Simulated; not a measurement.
# How much do the gradients of BiBr3 depend on the method?

Cell: an entry of the Crystallography Open Database (COD), ions relaxed with PBE at fixed cell.

Space group C2/m (No. 12); a = 7.2490, b = 12.5280, c = 6.8490 Å, β = 110.68°.

```
site  Wyckoff  site symmetry       x       y       z
  Bi       4g              2  0.5000  0.6663  0.0000
 Br3       4i              m  0.2377  0.0000  0.2640
 Br5       8j              1  0.7558  0.1714  0.2547
```

One atom of each set is listed; the run and its k-mesh use a cell of 8 atoms with edges of 7.24, 7.24, 6.85 Å.

First run. Method: Kohn–Sham DFT, PBE, plane waves and PAW, scalar-relativistic, 420 eV cutoff, Γ-centred 6×6×5 k-points, Fermi–Dirac smearing 0.01 eV.

```tsv
site	V_zz (10²¹ V/m²)	η
Bi	1.34	0.41
Br3	-25.4	0.03
Br5	-25.6	0.07
```

Second run. The same atoms and settings, except that the functional is r2SCAN and the cutoff is 500 eV.

(1) Given the first result, estimate the second.

Answers

(1) 

```
site   V_zz     η  change of V_zz
  Bi   1.78  0.36           +0.44
 Br3  -24.6  0.04           +0.72
 Br5  -24.8  0.08           +0.78
```

The largest change of V_zz is on Br5, from -25.6 to -24.8. In per cent, |V_zz| changes by +33 on Bi, -3 on Br (all sites that start above 0.5).

Spin–orbit coupling is left out, which by the program's warning shifts gradients at and beside Bi by some per cent, and by up to a factor of two.

Of two timed runs behind this (inputs of 8 atoms), the shorter needed 2 min of wall time and the longer 3.5 min, on one thread of Arm Neoverse V2. Launch command: `dft run input.yaml --threads 1 --pin off --max-ram 3072MiB --backend cpu --events-out ev --progress --plain --runs-dir out`. The hosts were shared, and the program was a development build.
